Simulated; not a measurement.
A 5-atom cell of BaMg2Sb2 started from a crystallographic database, relaxed with r2SCAN. Space group P-3m1 (No. 164), trigonal; conventional cell a = 4.790 Å, c = 8.191 Å, 32.56 Å³ an atom. Ba is surrounded by 6 Sb at 3.54 Å; Mg is surrounded by 4 Sb at 2.90 Å; Sb is surrounded by 4 Mg at 2.90 Å and 3 Ba at 3.54 Å.

```cif
data_structure
_symmetry_space_group_name_H-M 'P-3m1'
_symmetry_Int_Tables_number 164
_cell_length_a 4.7904
_cell_length_b 4.7904
_cell_length_c 8.1913
_cell_angle_alpha 90.000
_cell_angle_beta 90.000
_cell_angle_gamma 120.000
_cell_volume 162.79
loop_
_atom_site_label
_atom_site_type_symbol
_atom_site_symmetry_multiplicity
_atom_site_Wyckoff_symbol
_atom_site_fract_x
_atom_site_fract_y
_atom_site_fract_z
_atom_site_occupancy
Ba1 Ba 1 a 0.00000 0.00000 0.00000 1
Mg1 Mg 2 d 0.33333 0.66667 0.62311 1
Sb1 Sb 2 d 0.33333 0.66667 0.26924 1
```

3 runs of the program on this cell differ in the functional (and in the settings that go with it). Levels are in eV from each run's valence top; v1 is the last filled band, c1 the first empty one.

Run A, mean stress -0.2 GPa (compression positive):
```
point     v5     v3     v1    c1    c2    c3
    Γ  -1.00  -0.09   0.00  2.12  2.14  2.80
    M  -3.21  -1.60  -1.06  1.37  3.33  3.61
    K  -3.50  -1.42  -1.38  3.23  3.72  3.72
    A  -1.82  -0.61  -0.57  2.05  2.94  3.17
    L  -3.64  -1.73  -0.60  1.64  2.26  3.23
    H  -3.44  -2.08  -1.39  2.67  2.67  4.25
```

Run B, mean stress +3.4 GPa (compression positive):
```
point     v5     v3     v1    c1    c2    c3
    Γ  -1.27  -0.14   0.00  7.05  7.26  7.90
    M  -4.08  -1.96  -1.31  5.97  8.39  8.64
    K  -4.47  -1.84  -1.83  8.00  8.94  8.94
    A  -2.15  -0.73  -0.70  7.00  7.96  8.23
    L  -4.72  -2.22  -0.82  6.37  6.95  8.40
    H  -4.41  -2.63  -1.77  7.60  7.60  9.14
```

Run C, mean stress -2.3 GPa (compression positive):
```
point     v5     v3     v1    c1    c2    c3
    Γ  -0.93  -0.08   0.00  1.35  1.43  2.07
    M  -2.95  -1.50  -0.98  0.82  2.63  2.94
    K  -3.21  -1.28  -1.24  2.61  2.97  2.97
    A  -1.75  -0.59  -0.51  1.34  2.24  2.47
    L  -3.31  -1.58  -0.53  1.05  1.70  2.44
    H  -3.14  -1.93  -1.27  2.02  2.02  3.56
```

Task: Match the runs to LDA, HSE06, Hartree-Fock.

Result: A is HSE06, B is Hartree-Fock, C is LDA. In order of the gap: LDA 0.82, HSE06 1.37, Hartree-Fock 5.97 eV.

No spin polarisation and no zero-point or thermal motion.

Spin-orbit coupling is left out, which matters wherever the heavy atoms make up the band edges.

The stress of a hybrid is loosely converged in these runs.

The meshes of the hybrids are coarse, so their gaps aren't converged to the digits shown.

Time and hardware: 6 timed runs behind this (inputs of 5 atoms) took 3.5 to 43 s of wall time each (median 15 s), on 2 threads of AMD EPYC 7R13 (Zen 3), plus one NVIDIA H100 GPU for 2 of the runs. Of these: LDA single point, 3.5 s on 2 threads; r2SCAN relaxation, 18 s on 2 threads; HSE06 single point, 37 s on one NVIDIA H100 GPU, with 2 threads. The times give a sense of scale, and aren't a controlled comparison. The hosts were shared, and the program was a development build.
